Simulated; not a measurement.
TiRh₃: a run of the program with trial settings.

```yaml
crystal:
  lattice:
    - [3.82597031, 0.0, 0.0]
    - [0.0, 3.82597031, 0.0]
    - [0.0, 0.0, 3.82597031]
  atoms:
    - { symbol: Ti, position: [0.0, 0.0, 0.0] }
    - { symbol: Rh, position: [0.5, 0.5, 0.0] }
    - { symbol: Rh, position: [0.5, 0.0, 0.5] }
    - { symbol: Rh, position: [0.0, 0.5, 0.5] }
basis: {}
kpoints:
  mp_grid: { grid: [2, 2, 2] }
hamiltonian:
  xc: r2scan
scf:
  occupations: { method: gaussian, width: 0.1 }
  eigensolver: { kind: davidson, full_accuracy: true }
  convergence: { dr2_threshold: "1e-6 eV" }
  max_iter: 81
output:
  forces: true
  stress: true
  eigenvalues: true
```

Command:

```bash
dft run input.yaml --threads 1 --pin off --max-ram 1331MiB --backend cpu --events-out ev --progress --plain --runs-dir out
```

Output, shortened (HF is the Harris–Foulkes energy, dr2 the density residual in eV):

```text
Warning: scf.convergence.dr2_threshold = 1e-6 eV is looser than this run's default, which is 1e-7 eV or tighter. The error in the forces grows as the threshold's square root, so leave the key out unless less accurate forces are enough
Warning: output.stress: scf.convergence.dr2_threshold = 1e-6 eV is looser than the 4e-10 eV advised for a printed stress (1e-10 eV for each atom of the cell: 4). What an SCF threshold leaves in a stress goes as its square root, and in the free energy as the threshold itself …
Pseudopotential: Ti, paw, valence charge 12, recommended cutoff 500 eV (meta_gga)
Pseudopotential: Rh, paw, valence charge 17, recommended cutoff 500 eV (meta_gga)
Crystal: 4 atoms, lattice volume = 56.005 Å³
Basis set: ecut = 500 eV, 1365 PW (Γ), exchange–correlation on 120×120×120 points (64 copies of the dense FFT grid, shifted against one another)
Bands: 38, of which v1, the nominal top of the filled ones, is band 32 counted from 1 (31 counted from 0)
Symmetry: 48 space group operations
Space group: Pm-3m (ITA 221), of the structure as read, at distance tolerance 3.8e-5 Å
k-points: 4 of 8
PAW frozen core: Ti, regenerated for the run's functional (the file was generated under x = pbe(κ = 0.804, μ = 0.2195), c = pbe(β = 0.0667))
PAW frozen core: Rh, regenerated for the run's functional (the file was generated under x = pbe(κ = 0.804, μ = 0.2195), c = pbe(β = 0.0667))
Initial density: superposition of atomic densities, corrected by the library's trained network
SCF iter   1: HF=-21753.388471 eV  Δρ=4.84e-2  dr2=1.87e0  dr2_τ=1.08e-1 (applied; sched 1.00e-12) reapply=2
SCF iter   2: HF=-21753.282936 eV  Δρ=3.02e-2  dr2=5.49e-1  dr2_τ=1.05e-1 (applied; sched 1.00e-12)
SCF iter   3: HF=-21753.245907 eV  Δρ=1.17e-2  dr2=2.99e-2  dr2_τ=1.70e-3 (applied; sched 1.00e-12)
SCF iter   4: HF=-21753.254805 eV  Δρ=7.35e-3  dr2=4.27e-2  dr2_τ=1.77e-3 (applied; sched 1.00e-12)
   ...
SCF iter   7: HF=-21753.251454 eV  Δρ=3.09e-4  dr2=6.87e-5  dr2_τ=2.98e-6 (applied; sched 1.00e-12)
SCF iter   8: HF=-21753.251452 eV  Δρ=6.55e-5  dr2=2.52e-6  dr2_τ=1.91e-7 (applied; sched 1.00e-12)
SCF iter   9: F=-21753.251453 eV  HF=-21753.251453 eV  Δρ=2.10e-5  dr2=2.41e-7  dr2_τ=2.37e-8 (applied; sched 1.00e-12)
SCF 1 converged in 9 iterations: F = -21753.251453 eV  dr2 = 2.41e-7
  Residual-converged pass: ⟨swp⟩=1.2  max |occ|·‖R‖ = 9.4e-6 eV (tolerance 2.1e-5 eV) dr2=2.41e-7  dr2_τ=2.37e-8  dr2_onsite=1.21e-8  max |Δocc| = 7.0e-13
SCF converged after 9 iterations
Free energy (F): -21753.251453 eV
E sigma→0 (E₀):  -21753.236321 eV
Entropy (-TS):   -0.030263 eV (-7.566 meV/atom)
Fermi energy:    21.328178 eV
--- Forces (eV/Å), atoms counted from 1 ---
  atom   1  Ti    -0.00000000    -0.00000000     0.00000000
  atom   2  Rh     0.00000000    -0.00000000     0.00000000
  atom   3  Rh     0.00000000     0.00000000     0.00000000
  atom   4  Rh    -0.00000000     0.00000000     0.00000000
--- Stress (GPa, compression-positive) ---
       -1.924655       0.000000       0.000000
        0.000000      -1.924655      -0.000000
        0.000000      -0.000000      -1.924655
  P = ⅓ Tr σ = -1.9247 GPa (-19.247 kbar)
```

Settings here are deliberately varied, not converged.

Wall time of the runs with 4 atoms in the input: PBE single point, 3.1 s; r2SCAN single point, 9.9 s. They ran on one thread (processor not recorded). The times give a sense of scale, and aren't a controlled comparison. The program was a development build.
